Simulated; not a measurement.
Structure search for RbMnF4

Method: DFT PBE, scalar-relativistic, plane waves, PAW. Settings: cutoff 420 eV, Γ-centred meshes spaced at most about 0.3 Å⁻¹, and about 0.25 Å⁻¹ or finer for metals (2π included), Gaussian smearing. Spin is collinear.

Formation energies are uncorrected and refer to the elements' standard structures at the same level (F₂ as a molecule).

All energies are static (0 K, no zero-point motion). The comparison covers the computed candidates alone. Kohn–Sham gaps at this level usually fall short of measured ones. In such compounds of Mn a zero gap at this level may well be an artefact, since no Hubbard U is applied. The magnetic state reached may not be the lowest.

Invented guesses and database cells were relaxed alike, and ends that match in structure, energy and magnetic state were merged. ΔE counts from the first row. Coordination counts F atoms around Mn and Rb (those within 1.25 times the shortest such distance or 1.15 times the sum of covalent radii; a plus sign parts nearer from farther groups). The ends were matched against large subsets of the Crystallography Open Database and the Materials Project, so a missing match doesn't prove that a structure is unreported.

```json
{"#": "1", "reached from": "a Materials Project cell", "type and space group": "P2_1/c (No. 14)", "atoms": "24", "Å³/atom": "16.3", "coordination": "Rb 10, Mn 4+2", "ΔE (meV/atom)": "0", "gap on mesh (eV)": "1.49", "moments": "parallel, 3.2 μB", "in databases": "Materials Project"}
{"#": "2", "reached from": "AlTlF4 type (P4/mmm)", "type and space group": "P4/mmm (No. 123)", "atoms": "6", "Å³/atom": "16.7", "coordination": "Rb 8+8, Mn 6", "ΔE (meV/atom)": "27", "gap on mesh (eV)": "0.00", "moments": "parallel, 3.2 μB", "in databases": "-"}
{"#": "3", "reached from": "a relaxed cell, shaken at random and relaxed again", "type and space group": "C2/m (No. 12)", "atoms": "6", "Å³/atom": "19.2", "coordination": "Rb 6, Mn 4", "ΔE (meV/atom)": "65", "gap on mesh (eV)": "2.28", "moments": "parallel, 3.1 μB", "in databases": "-"}
{"#": "4", "reached from": "LiMnF4 type (Cmmm)", "type and space group": "Cmmm (No. 65)", "atoms": "6", "Å³/atom": "18.1", "coordination": "Rb 6, Mn 2+4", "ΔE (meV/atom)": "100", "gap on mesh (eV)": "0.52", "moments": "parallel, 3.1 μB", "in databases": "-"}
```

The lowest: Space group P2_1/c (No. 14), monoclinic, a = 6.126 Å, b = 7.997 Å, c = 8.010 Å, β = 91.0°. Around Rb lie 8 F at 2.84–3.07 Å, 1 F at 3.25 Å, 1 F at 3.52 Å, 3 F at 3.81–3.98 Å, 4 Mn at 3.91–4.07 Å and 4 Rb at 4.00–4.07 Å; Mn on its first site has 4 F at 1.84–1.89 Å, 2 F at 2.24 Å, 4 Rb at 3.91–4.07 Å, 4 F at 3.97–4.03 Å and 4 Mn at 4.00–4.01 Å; Mn on its second site is surrounded by 4 F at 1.83–1.88 Å and 2 F at 2.28 Å; F on its first site is surrounded by 1 Mn at 1.84 Å, 2 F at 2.61–2.66 Å, 3 F at 2.84–2.97 Å and 3 Rb at 2.84–2.96 Å; around F on its second site lie 1 Mn at 1.83 Å, 2 F at 2.61–2.65 Å, 3 F at 2.87–2.98 Å, 2 Rb at 2.89 Å and 1 Rb at 3.07 Å; 2 more sites not described. Its energy over the elements is −2.649 eV/atom. Whether it is stable depends on the other phases of the system, which aren't compared here. The Crystallography Open Database (COD) lists this formula in space group No. 14, and no cell compared here matches those entries.

```yaml
crystal:
  lattice:
    - [6.12625, 0.00000, 0.00000]
    - [0.00000, 7.99737, 0.00000]
    - [-0.14607, 0.00000, 8.00874]
  atoms:
    - { symbol: Rb, position: [0.51112, 0.29611, 0.25428] }
    - { symbol: Rb, position: [0.48888, 0.79610, 0.24572] }
    - { symbol: Rb, position: [0.48888, 0.70390, 0.74572] }
    - { symbol: Rb, position: [0.51112, 0.20389, 0.75428] }
    - { symbol: Mn, position: [0.00000, 0.00000, 0.00000] }
    - { symbol: Mn, position: [0.00000, 0.00000, 0.50000] }
    - { symbol: Mn, position: [0.00000, 0.50000, 0.00000] }
    - { symbol: Mn, position: [0.00000, 0.50000, 0.50000] }
    - { symbol: F, position: [0.71791, 0.93461, 0.95485] }
    - { symbol: F, position: [0.71695, 0.95191, 0.55303] }
    - { symbol: F, position: [0.28305, 0.45191, 0.94697] }
    - { symbol: F, position: [0.28305, 0.04809, 0.44697] }
    - { symbol: F, position: [0.90436, 0.22466, 0.99742] }
    - { symbol: F, position: [0.09564, 0.72466, 0.50258] }
    - { symbol: F, position: [0.09564, 0.77534, 0.00258] }
    - { symbol: F, position: [0.90436, 0.27534, 0.49742] }
    - { symbol: F, position: [0.07971, 0.01337, 0.72793] }
    - { symbol: F, position: [0.92029, 0.51337, 0.77207] }
    - { symbol: F, position: [0.92029, 0.98663, 0.27207] }
    - { symbol: F, position: [0.07971, 0.48663, 0.22793] }
    - { symbol: F, position: [0.71791, 0.56539, 0.45485] }
    - { symbol: F, position: [0.28209, 0.43461, 0.54515] }
    - { symbol: F, position: [0.28209, 0.06539, 0.04515] }
    - { symbol: F, position: [0.71695, 0.54809, 0.05303] }
```

The second: Space group P4/mmm (No. 123), tetragonal, a = 3.966 Å, c = 6.388 Å. Rb is surrounded by 8 F at 3.11 Å and 8 F at 3.76 Å; Mn has 2 F at 1.86 Å and 4 F at 1.98 Å; around F on a site of symmetry mmm lie 2 Mn at 1.98 Å; F on a site of symmetry 4mm has 1 Mn at 1.86 Å, 5 F at 2.67–2.72 Å and 4 Rb at 3.11 Å. Counting F atoms around Mn and Rb, the first has Rb 10, Mn 4+2 and the second has Rb 8+8, Mn 6. Cells relaxed within their symmetry can be saddle points.

```yaml
crystal:
  lattice:
    - [3.96639, 0.00000, 0.00000]
    - [0.00000, 3.96639, 0.00000]
    - [0.00000, 0.00000, 6.38766]
  atoms:
    - { symbol: Rb, position: [0.50000, 0.50000, 0.50000] }
    - { symbol: Mn, position: [0.00000, 0.00000, 0.00000] }
    - { symbol: F, position: [0.50000, 0.00000, 0.00000] }
    - { symbol: F, position: [0.00000, 0.50000, 0.00000] }
    - { symbol: F, position: [0.00000, 0.00000, 0.29111] }
    - { symbol: F, position: [0.00000, 0.00000, 0.70889] }
```

Some types were kept out of the candidates beforehand, so the set may lack a known form.
